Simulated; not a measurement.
# LiBr: energy and pressure over a range of volumes

Aim: scale the cell of LiBr up and down at fixed shape and fractional positions, and get the equilibrium volume and bulk modulus with LAPW, PAW and all-electron datasets made for the crystal.

Method: DFT r²SCAN, scalar-relativistic.

### 1 The system as given

The structure is cubic, space group Fm-3m (No. 225). Conventional cell: a = 5.445 Å, b = 5.445 Å, c = 5.445 Å, α = 90.00°, β = 90.00°, γ = 90.00°. Around Li (site symmetry m-3m) lie 6 Br at 2.72 Å. Around Br (site symmetry m-3m) lie 6 Li at 2.72 Å.

As a file:

```cif
data_structure
_symmetry_space_group_name_H-M 'Fm-3m'
_symmetry_Int_Tables_number 225
_cell_length_a 5.4454
_cell_length_b 5.4454
_cell_length_c 5.4454
_cell_angle_alpha 90.000
_cell_angle_beta 90.000
_cell_angle_gamma 90.000
_cell_volume 161.47
loop_
_atom_site_label
_atom_site_type_symbol
_atom_site_symmetry_multiplicity
_atom_site_Wyckoff_symbol
_atom_site_fract_x
_atom_site_fract_y
_atom_site_fract_z
_atom_site_occupancy
Li1 Li 4 a 0.00000 0.00000 0.00000 1
Br1 Br 4 b 0.50000 0.00000 0.00000 1
```

The file gives the conventional cell by its symmetry; the runs use the cell typed in the input.

Structure from a Materials Project entry, not relaxed further.

Atoms are numbered in the order of the input: Li1, Br2.

### 2 Volume × 0.9405, LAPW

File input.yaml:

```yaml
crystal:
  lattice:
    - [0.0, 2.6675826783, 2.6675826783]
    - [2.6675826783, 0.0, 2.6675826783]
    - [2.6675826783, 2.6675826783, 0.0]
  atoms:
    - { symbol: Li, position: [0.0, 0.0, 0.0] }
    - { symbol: Br, position: [0.5, 0.5, 0.5] }
kpoints:
  mp_grid: { grid: [10, 10, 10] }
scf:
  occupations: { method: fermi_dirac, width: 0.03 }
hamiltonian:
  xc: r2scan
  pseudopotentials: { kind: all_electron, lapw: { basis_error: 0.0005 } }
output:
  forces: true
  stress: true
  eigenvalues: true
```

Launch:

```sh
$ dft run input.yaml --threads 1 --pin off --max-ram 2048MiB --backend cpu --events-out ev --progress --plain --runs-dir out
```

What it wrote, cut to the lines that bear on the results:

```text
LAPW: plane waves up to 6.659 Å⁻¹, error target 5.0e-4 eV per atom; small_component_spin mean_spin; Li in spheres of 1.148 Å, 3 of its electrons in bands, Dirac shells []; Br in spheres of 1.520 Å, 25 of its electrons in bands, Dirac shells []
[...]
Pseudopotentials: kind: all_electron
Pseudopotential: Li, LAPW, valence charge 3, Koelling and Harmon's equation, gaussian nucleus
Pseudopotential: Br, LAPW, valence charge 25, Koelling and Harmon's equation, gaussian nucleus
Functional definition: r2SCAN
[...]
Crystal: 2 atoms, lattice volume = 37.965 Å³
Basis set: ecut = 168.9268068628246 eV, 169 PW (Γ), exchange–correlation at level 3
Bands: 18, of which v1, the nominal top of the filled ones, is band 14 counted from 1 (13 counted from 0)
Symmetry: 48 space group operations
Space group: Fm-3m (ITA 225), of the structure as read, at distance tolerance 3.4e-5 Å
k-points: 47 of 1000
[...]
SCF iter   1: F=—  HF=-71146.042794 eV  |F-HF|=—  |Δ(HF+E_count)|=         —  Δρ=1.44e-2  dr2=1.20e-1  dr2_τ=4.98e-2  ethr=4.30e-4  ⟨swp⟩=2.6  Hψ=5408  notcnv=0
[...]
the basis was enlarged: its passes take 268.5 KiB over the memory plan, 1 of 1 planned eigensolver slots
[...]
SCF iter   6: F=-71146.064473 eV  HF=-71146.064473 eV  |F-HF|=7.28e-9  |Δ(HF+E_count)|=   4.15e-7  Δρ=1.57e-6  dr2=7.95e-10  dr2_τ=1.01e-9  ethr=7.15e-10  ⟨swp⟩=3.0  Hψ=2538  notcnv=0
[...]
SCF converged after 6 iterations
Free energy (F): -71146.064473 eV
[...]
E sigma→0 (E₀):  -71146.064473 eV
Fermi energy:    7.323515 eV
[...]
--- Forces (eV/Å), atoms counted from 1 ---
  atom   1  Li    -0.00000000     0.00000000    -0.00000000
  atom   2  Br     0.00000000    -0.00000000    -0.00000000
[...]
--- Stress (GPa, compression-positive) ---
        2.656454      -0.000000       0.000000
       -0.000000       2.656454       0.000000
        0.000000       0.000000       2.656454
  P = ⅓ Tr σ = 2.6565 GPa (26.565 kbar)
--- Band table (eV; the first three rows and the last of 47) ---
  k-point 0: bands = ["-231.8423", "-165.2530", "-165.2530", "-165.2530", "-55.6904", "-55.6904", "-55.6875", "-55.6875", "-55.6875", "-41.4388", "-10.1216", "4.1276", "4.1276", "4.1276", "10.4258", "15.4219", "15.4219", "15.4219"]
[...]
```

Run time: 6 s. Hardware: 1 thread of Arm Neoverse V2, shared host.

Result: pressure 2.66 GPa; gap on the k mesh 6.30 eV.

### 3 Volume × 0.9405, PAW

Edit input.yaml of step 2 so:

```diff
@@ -14,3 +14,3 @@
   xc: r2scan
-  pseudopotentials: { kind: all_electron, lapw: { basis_error: 0.0005 } }
+  pseudopotentials: { kind: paw }
 output:
@@ -19 +19,6 @@
   eigenvalues: true
+  efg: { contact_densities: true }
+  write_density: true
+  write_potential: true
+  elf: true
+  volumetric_format: npy
```

Launch:

```sh
$ dft run input.yaml --threads 1 --pin off --max-ram 2048MiB --backend cpu --events-out ev --progress --plain --runs-dir out
```

What it wrote, cut to the lines that bear on the results:

```text
[...]
Pseudopotentials: kind: paw
Pseudopotential: Li, paw, valence charge 3, recommended cutoff 500 eV (meta_gga)
Pseudopotential: Br, paw, valence charge 7, recommended cutoff 500 eV (meta_gga)
[... 1 set-up line as earlier in the session ...]
[...]
Crystal: 2 atoms, lattice volume = 37.965 Å³
Basis set: ecut = 500 eV, 941 PW (Γ), exchange–correlation on 120×120×120 points (64 copies of the dense FFT grid, shifted against one another)
Bands: 9, of which v1, the nominal top of the filled ones, is band 5 counted from 1 (4 counted from 0)
[... 2 set-up lines as earlier in the session ...]
k-points: 47 of 1000
[...]
SCF iter   1: F=—  HF=-3001.417045 eV  |F-HF|=—  |Δ(HF+E_count)|=         —  Δρ=2.51e-3  dr2=3.02e-3  dr2_τ=3.51e-3  ethr=1.77e-3  ⟨swp⟩=7.8  Hψ=3368  notcnv=0
[...]
E sigma→0 (E₀):  -3001.439061 eV
Fermi energy:    5.719588 eV
[...]
--- Forces (eV/Å), atoms counted from 1 ---
  atom   1  Li    -0.00000000    -0.00000000    -0.00000000
  atom   2  Br     0.00000000    -0.00000000    -0.00000000
[...]
--- Stress (GPa, compression-positive) ---
        2.675322       0.000000       0.000000
        0.000000       2.675322      -0.000000
        0.000000       0.000000       2.675322
  P = ⅓ Tr σ = 2.6753 GPa (26.753 kbar)
--- PAW observables at the nuclei: V_zz in 10²¹ V/m², potentials from the cell's mean, atoms counted from 1 ---
  atom   1  Li V_zz =    +0.000000   η = 0.0000   by run symmetry: forbidden
            electrostatic potential = -167.273111 V   contact ρ = 93.890263 e/Å³
  atom   2  Br V_zz =    +0.000000   η = 0.0000   by run symmetry: forbidden
            electrostatic potential = -4906.347012 V   contact ρ = 292993.336950 e/Å³
--- Band table (eV; the first three rows and the last of 47) ---
  k-point 0: bands = ["-43.0321", "-11.7208", "2.5233", "2.5233", "2.5233", "8.8221", "13.8121", "13.8121", "13.8121"]
[...]
```

Wall time 4.8 s (1 thread of Arm Neoverse V2, shared host).

Result: pressure 2.68 GPa; gap on the k mesh 6.30 eV.

### 4 Volume × 0.9405, crystal datasets

Edit input.yaml of step 3 so:

```diff
@@ -14,3 +14,3 @@
   xc: r2scan
-  pseudopotentials: { kind: paw }
+  pseudopotentials: { kind: all_electron, datasets: crystal }
 output:
@@ -20,5 +20 @@
   efg: { contact_densities: true }
-  write_density: true
-  write_potential: true
-  elf: true
-  volumetric_format: npy
```

Launch:

```sh
$ dft run input.yaml --threads 1 --pin off --max-ram 2048MiB --backend cpu --events-out ev --progress --plain --runs-dir out
```

What it wrote, cut to the lines that bear on the results:

```text
[...]
[... 1 set-up line as earlier in the session ...]
Pseudopotential: Li, paw, valence charge 1, recommended cutoff 180 eV (normal), Koelling and Harmon's equation, gaussian nucleus
Pseudopotential: Br, paw, valence charge 7, recommended cutoff 180 eV (normal), Koelling and Harmon's equation, gaussian nucleus
[... 1 set-up line as earlier in the session ...]
[...]
Crystal: 2 atoms, lattice volume = 37.965 Å³
Basis set: ecut = 180 eV, 181 PW (Γ), exchange–correlation on 72×72×72 points (27 copies of the dense FFT grid, shifted against one another)
Bands: 8, of which v1, the nominal top of the filled ones, is band 4 counted from 1 (3 counted from 0)
[... 2 set-up lines as earlier in the session ...]
k-points: 47 of 1000
[...]
  The terms above E_closure are by the made datasets' own strengths, without shells solved beside the bands.
--- Forces (eV/Å), atoms counted from 1 ---
  atom   1  Li    -0.00000000     0.00000000     0.00000000
  atom   2  Br     0.00000000    -0.00000000    -0.00000000
[...]
--- Stress (GPa, compression-positive) ---
        2.657045       0.000000       0.000000
        0.000000       2.657045       0.000000
       -0.000000      -0.000000       2.657045
  P = ⅓ Tr σ = 2.6570 GPa (26.570 kbar)
--- PAW observables at the nuclei: V_zz in 10²¹ V/m², potentials from the cell's mean, atoms counted from 1 ---
  atom   1  Li V_zz =    -0.000000   η = 0.0000   by run symmetry: forbidden
            electrostatic potential = -167.090567 V   contact ρ = 93.893474 e/Å³
  atom   2  Br V_zz =    -0.000000   η = 0.0000   by run symmetry: forbidden
            electrostatic potential = -4906.619028 V   contact ρ = 292858.312904 e/Å³
--- Band table (eV; the first three rows and the last of 47) ---
  k-point 0: bands = ["-10.1217", "4.1277", "4.1277", "4.1277", "10.4255", "15.4210"]
[...]
```

Wall time 4.2 s (1 thread of Arm Neoverse V2, shared host).

Read from it: pressure 2.66 GPa; gap on the k mesh 6.30 eV.

### 5 Volume × 0.97, LAPW

File input.yaml:

```yaml
crystal:
  lattice:
    - [0.0, 2.6951867743, 2.6951867743]
    - [2.6951867743, 0.0, 2.6951867743]
    - [2.6951867743, 2.6951867743, 0.0]
  atoms:
    - { symbol: Li, position: [0.0, 0.0, 0.0] }
    - { symbol: Br, position: [0.5, 0.5, 0.5] }
kpoints:
  mp_grid: { grid: [10, 10, 10] }
scf:
  occupations: { method: fermi_dirac, width: 0.03 }
hamiltonian:
  xc: r2scan
  pseudopotentials: { kind: all_electron, lapw: { basis_error: 0.0005 } }
output:
  forces: true
  stress: true
  eigenvalues: true
```

Launch:

```sh
$ dft run input.yaml --threads 1 --pin off --max-ram 2048MiB --backend cpu --events-out ev --progress --plain --runs-dir out
```

What it wrote, cut to the lines that bear on the results:

```text
LAPW: plane waves up to 6.570 Å⁻¹, error target 5.0e-4 eV per atom; small_component_spin mean_spin; Li in spheres of 1.160 Å, 3 of its electrons in bands, Dirac shells []; Br in spheres of 1.535 Å, 25 of its electrons in bands, Dirac shells []
[...]
[... 4 set-up lines as earlier in the session ...]
[...]
Crystal: 2 atoms, lattice volume = 39.156 Å³
Basis set: ecut = 164.46548401381895 eV, 169 PW (Γ), exchange–correlation at level 3
Bands: 18, of which v1, the nominal top of the filled ones, is band 14 counted from 1 (13 counted from 0)
[... 2 set-up lines as earlier in the session ...]
k-points: 47 of 1000
[...]
SCF iter   6: F=-71146.079865 eV  HF=-71146.079865 eV  |F-HF|=7.74e-9  |Δ(HF+E_count)|=   1.39e-6  Δρ=1.54e-6  dr2=8.17e-10  dr2_τ=9.55e-10  ethr=7.41e-10  ⟨swp⟩=3.0  Hψ=2538  notcnv=0
[...]
SCF converged after 6 iterations
Free energy (F): -71146.079865 eV
[...]
E sigma→0 (E₀):  -71146.079865 eV
Fermi energy:    6.894763 eV
[...]
--- Forces (eV/Å), atoms counted from 1 ---
  atom   1  Li    -0.00000000     0.00000000     0.00000000
  atom   2  Br     0.00000000    -0.00000000    -0.00000000
[...]
--- Stress (GPa, compression-positive) ---
        1.522289       0.000000       0.000000
        0.000000       1.522289       0.000000
        0.000000       0.000000       1.522289
  P = ⅓ Tr σ = 1.5223 GPa (15.223 kbar)
--- Band table (eV; the first three rows and the last of 47) ---
  k-point 0: bands = ["-232.1430", "-165.5536", "-165.5536", "-165.5536", "-55.9902", "-55.9902", "-55.9874", "-55.9874", "-55.9874", "-41.8159", "-10.3428", "3.7827", "3.7827", "3.7827", "9.9120", "15.0585", "15.0585", "15.0585"]
[...]
```

Run time: 6.1 s. Hardware: 1 thread of Arm Neoverse V2, shared host.

Result: pressure 1.52 GPa; gap on the k mesh 6.13 eV.

### 6 Volume × 0.97, PAW

Edit input.yaml of step 5 so:

```diff
@@ -14,3 +14,3 @@
   xc: r2scan
-  pseudopotentials: { kind: all_electron, lapw: { basis_error: 0.0005 } }
+  pseudopotentials: { kind: paw }
 output:
@@ -19 +19,2 @@
   eigenvalues: true
+  efg: { contact_densities: true }
```

Launch:

```sh
$ dft run input.yaml --threads 1 --pin off --max-ram 2048MiB --backend cpu --events-out ev --progress --plain --runs-dir out
```

What it wrote:

```text
Engine: dft
[... 4 set-up lines as earlier in the session ...]
  parameter k0 = 0.174
  parameter k1 = 0.065
  parameter a1 = 4.9479
  exchange = r2scan_x(k0 = k0, k1 = k1, a1 = a1)
  correlation = r2scan_c
Crystal: 2 atoms, lattice volume = 39.156 Å³
Basis set: ecut = 500 eV, 965 PW (Γ), exchange–correlation on 120×120×120 points (64 copies of the dense FFT grid, shifted against one another)
Bands: 9, of which v1, the nominal top of the filled ones, is band 5 counted from 1 (4 counted from 0)
[... 2 set-up lines as earlier in the session ...]
k-points: 47 of 1000
Non-local potential: Li, projectors of the file, l = 0: 3, l = 1: 2, l = 2: 1
Non-local potential: Br, projectors of the file, l = 0: 2, l = 1: 2, l = 2: 2
PAW form: soft (Blöchl's): semilocal exchange-correlation on the pseudo side does not see the compensation charge
PAW frozen core: Br, regenerated for the run's functional (the file was generated under x = pbe(κ = 0.804, μ = 0.2195149727645171), c = pbe(β = 0.06672455060314922))
PAW one-centre angular grid: Li, 302 points (default); XC on 327 of its mesh's 2665 points in the sphere
PAW one-centre angular grid: Br, 302 points (default); XC on 160 Gauss nodes
Initial density: superposition of atomic densities (neutral atoms: chi_scale 0, normalization atom), corrected by the library's trained network
Initial wavefunctions: pseudopotential atomic-orbital guess
Functional: x = r2scan, c = r2scan; τ floored in thin density (d = 2e-4 eV/Å³)
SCF iter   1: F=—  HF=-3001.434078 eV  |F-HF|=—  |Δ(HF+E_count)|=         —  Δρ=2.41e-3  dr2=2.77e-3  dr2_τ=3.17e-3  ethr=1.77e-3  ⟨swp⟩=7.8  Hψ=3379  notcnv=0
preconditioner: auto → none  [insulator: Δε(μ)=6.126 eV  Ē_g=14.245 eV  σ=0.030 eV  W_gap=1.00  n_scr=8 (ndim 8)  ℏωp=16.8 eV  f_vac=0.000  D(μ)=0.00/eV (n_scr^D=0)  ε∞_Penn≈2.4]
SCF iter   2: F=—  HF=-3001.454428 eV  |F-HF|=—  |Δ(HF+E_count)|=   2.03e-2  Δρ=1.19e-3  dr2=5.16e-4  dr2_τ=2.33e-5  ethr=2.77e-5  ⟨swp⟩=2.0  Hψ=1195  notcnv=0
SCF iter   3: F=—  HF=-3001.454608 eV  |F-HF|=—  |Δ(HF+E_count)|=   1.80e-4  Δρ=1.31e-4  dr2=3.32e-6  dr2_τ=1.07e-6  ethr=5.16e-6  ⟨swp⟩=3.0  Hψ=839  notcnv=0
SCF iter   4: F=—  HF=-3001.454615 eV  |F-HF|=—  |Δ(HF+E_count)|=   7.61e-6  Δρ=1.82e-5  dr2=8.37e-8  dr2_τ=8.13e-9  ethr=3.32e-8  ⟨swp⟩=2.0  Hψ=658  notcnv=0
iter 5 did not close the SCF: its close was put off for the readings that it lacked (scf_convergence_deferred on its scf_iter line)
SCF iter   5: F=-3001.454615 eV  HF=-3001.454615 eV  |F-HF|=3.73e-9  |Δ(HF+E_count)|=   1.07e-7  Δρ=4.25e-6  dr2=2.74e-9  dr2_τ=4.54e-10  ethr=8.37e-10  ⟨swp⟩=2.3  Hψ=594  notcnv=0
SCF iter   6: F=-3001.454615 eV  HF=-3001.454615 eV  |F-HF|=1.82e-11  |Δ(HF+E_count)|=   4.39e-9  Δρ=1.93e-7  dr2=1.19e-11  dr2_τ=1.92e-12  ethr=2.74e-11  ⟨swp⟩=2.0  Hψ=1399  notcnv=0
SCF 1 converged in 6 iterations: F = -3001.454615 eV  dr2 = 1.19e-11
SCF converged after 6 iterations
Free energy (F): -3001.454615 eV
Harris-Foulkes:  -3001.454615 eV  (|F-HF|=1.82e-11)
Internal energy: -3001.454615 eV  (E = F + TS)
E sigma→0 (E₀):  -3001.454615 eV
Fermi energy:    5.339431 eV
--- Per-component energies (eV) ---
  E_band       = -104.739411
  E_kinetic    = 157.325655
  E_local      = -301.337759  (includes V_loc(G=0)·N_el)
  E_nonlocal   = 36.857951
  E_hartree    = 76.764002
  E_xc         = -262.609842
  E_vxc        = -131.211446  (∫ρ·V_xc dr)
  E_paw        = -2291.976695  (= ΣΔE_a)
  E_vpaw       = -26.571217  (= ΣTr[D̂ρ^β])
  E_aug_tail   = -0.000093  (compensation charges beyond the density's cutoff)
  E_vtau       = 6.669528  (kinetic-family band-sum trace: ∫τ·v_τ [+ j·A + Jᵃ·Aᵃ] dr)
  E_ewald      = -416.319640
  E_core_change = -0.158194  (= ΣΔE_core)
  E_smearing   = -0.000000  (= −TS)
  E_closure    = 0.000000  (closes the sum)
  Σ components = -3001.454615   (vs F -3001.454615, Δ=0.00e0)
--- Forces (eV/Å), atoms counted from 1 ---
  atom   1  Li    -0.00000000    -0.00000000    -0.00000000
  atom   2  Br     0.00000000    -0.00000000     0.00000000
  max |Σ_I F_I| component: 3.00e-30 eV/Å
--- Stress (GPa, compression-positive) ---
        1.539196       0.000000      -0.000000
        0.000000       1.539196       0.000000
        0.000000      -0.000000       1.539196
  P = ⅓ Tr σ = 1.5392 GPa (15.392 kbar)
--- PAW observables at the nuclei: V_zz in 10²¹ V/m², potentials from the cell's mean, atoms counted from 1 ---
  atom   1  Li V_zz =    +0.000000   η = 0.0000   by run symmetry: forbidden
            electrostatic potential = -166.879869 V   contact ρ = 93.874656 e/Å³
  atom   2  Br V_zz =    -0.000000   η = 0.0000   by run symmetry: forbidden
            electrostatic potential = -4906.026413 V   contact ρ = 292993.508204 e/Å³
--- Band table (eV; the first three rows and the last of 47) ---
  k-point 0: bands = ["-43.3601", "-11.8933", "2.2271", "2.2271", "2.2271", "8.3568", "13.4977", "13.4977", "13.4977"]
  k-point 1: bands = ["-43.3600", "-11.8436", "1.8078", "2.1942", "2.1942", "8.7254", "12.9743", "13.5325", "13.5325"]
  k-point 2: bands = ["-43.3596", "-11.7085", "0.8903", "2.1116", "2.1116", "9.2171", "12.7375", "12.7998", "12.7998"]
  k-point 46: bands = ["-43.3583", "-11.0824", "-0.4307", "0.1422", "0.9543", "10.7067", "11.7862", "12.5201", "13.4889"]
```

It took 4 s on 1 thread of Arm Neoverse V2, shared host.

Result: pressure 1.54 GPa; gap on the k mesh 6.13 eV.

### 7 Volume × 1.03, LAPW

File input.yaml:

```yaml
crystal:
  lattice:
    - [0.0, 2.7496496655, 2.7496496655]
    - [2.7496496655, 0.0, 2.7496496655]
    - [2.7496496655, 2.7496496655, 0.0]
  atoms:
    - { symbol: Li, position: [0.0, 0.0, 0.0] }
    - { symbol: Br, position: [0.5, 0.5, 0.5] }
kpoints:
  mp_grid: { grid: [10, 10, 10] }
scf:
  occupations: { method: fermi_dirac, width: 0.03 }
hamiltonian:
  xc: r2scan
  pseudopotentials: { kind: all_electron, lapw: { basis_error: 0.0005 } }
output:
  forces: true
  stress: true
  eigenvalues: true
```

Launch:

```sh
$ dft run input.yaml --threads 1 --pin off --max-ram 2048MiB --backend cpu --events-out ev --progress --plain --runs-dir out
```

What it wrote, cut to the lines that bear on the results:

```text
LAPW: plane waves up to 6.403 Å⁻¹, error target 5.0e-4 eV per atom; small_component_spin mean_spin; Li in spheres of 1.183 Å, 3 of its electrons in bands, Dirac shells []; Br in spheres of 1.566 Å, 25 of its electrons in bands, Dirac shells []
[...]
[... 4 set-up lines as earlier in the session ...]
[...]
Crystal: 2 atoms, lattice volume = 41.578 Å³
Basis set: ecut = 156.18230329118063 eV, 169 PW (Γ), exchange–correlation at level 3
Bands: 18, of which v1, the nominal top of the filled ones, is band 14 counted from 1 (13 counted from 0)
[... 1 set-up line as earlier in the session ...]
Space group: Fm-3m (ITA 225), of the structure as read, at distance tolerance 3.5e-5 Å
k-points: 47 of 1000
[...]
SCF iter   6: F=-71146.088335 eV  HF=-71146.088335 eV  |F-HF|=9.63e-9  |Δ(HF+E_count)|=   3.18e-6  Δρ=1.66e-6  dr2=1.12e-9  dr2_τ=1.15e-9  ethr=7.94e-10  ⟨swp⟩=3.0  Hψ=2538  notcnv=0
[...]
SCF converged after 6 iterations
Free energy (F): -71146.088335 eV
[...]
E sigma→0 (E₀):  -71146.088335 eV
Fermi energy:    6.108589 eV
[...]
--- Forces (eV/Å), atoms counted from 1 ---
  atom   1  Li    -0.00000000     0.00000000     0.00000000
  atom   2  Br     0.00000000     0.00000000     0.00000000
[...]
--- Stress (GPa, compression-positive) ---
       -0.299823      -0.000000      -0.000000
       -0.000000      -0.299823       0.000000
       -0.000000       0.000000      -0.299823
  P = ⅓ Tr σ = -0.2998 GPa (-2.998 kbar)
--- Band table (eV; the first three rows and the last of 47) ---
  k-point 0: bands = ["-232.6976", "-166.1079", "-166.1079", "-166.1079", "-56.5429", "-56.5429", "-56.5405", "-56.5405", "-56.5405", "-42.5290", "-10.7559", "3.1478", "3.1478", "3.1478", "8.9729", "14.3798", "14.3798", "14.3798"]
[...]
```

Run time: 6.1 s. Hardware: 1 thread of Arm Neoverse V2, shared host.

Result: pressure -0.30 GPa; gap on the k mesh 5.83 eV.

(Part 1 of 2 ends here.)
